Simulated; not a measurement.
LaF3:

```
La F
1.0
    -1.94111    1.94111    3.33481
     1.94111   -1.94111    3.33481
     1.94111    1.94111   -3.33481
La F
1 3
Cartesian
  0.0000 0.0000 0.0000
  1.9411 0.0000 1.6674
  0.0000 0.0000 3.3348
  0.0000 1.9411 1.6674
```

Measurements of this composition are mostly on another form, of space group No. 165.

| Item | Value |
| --- | --- |
| Program | unnamed code |
| Task | single point |
| Functional | PBE |
| Potentials or basis | built-in PAW |
| Cutoff | 420 eV (not typed: the program's choice for these potentials) |
| k mesh | 10 × 10 × 10 |
| Occupations | fermi-dirac, width 0.05 eV |
| Spin | no spin polarisation |

On this cell: pressure 0.4 GPa; largest force under 0.003 eV/Å; band gap on the k mesh 4.88 eV, direct.

The same run follows on a disturbed copy (atoms moved at random, drawn with an rms of 0.05 Å):

```
La F
1.0
    -1.94111    1.94111    3.33481
     1.94111   -1.94111    3.33481
     1.94111    1.94111   -3.33481
La F
1 3
Direct
  0.00297 0.00560 0.01612
  0.25213 0.75860 0.51148
  0.50065 0.49816 0.00335
  0.75394 0.25107 0.50160
```

**Question.** What changes?

**Answer.** The energy moves by +1.5 meV/atom; pressure 0.6 GPa; largest force 0.208 eV/Å; band gap on the k mesh 4.89 eV, direct.

Forces on the atoms (eV/Å):
```
La  -0.012 -0.022  0.083
F   -0.149  0.024 -0.068
F    0.011 -0.029  0.127
F    0.150  0.027 -0.142
```

Stress tensor (GPa, compression positive):
```
 0.39  0.01  0.33
 0.01  0.74 -0.04
 0.33 -0.04  0.54
```

Caveats: spin-orbit coupling is left out, which moves the levels of the heavy elements.

A k mesh can miss the band edges.

Timing: of two timed runs behind this (PBE single point; inputs of 4 atoms), the shorter needed 5.4 s of wall time and the longer 55 s, on 2 threads of Intel Xeon at 2.5 GHz (Skylake/Cascade Lake). Launch command: `dft run input.yaml --threads 2 --pin off --max-ram 5120MiB --backend cpu --events-out ev --progress --plain --runs-dir out`. The hosts were shared with other jobs. The program was a development build.
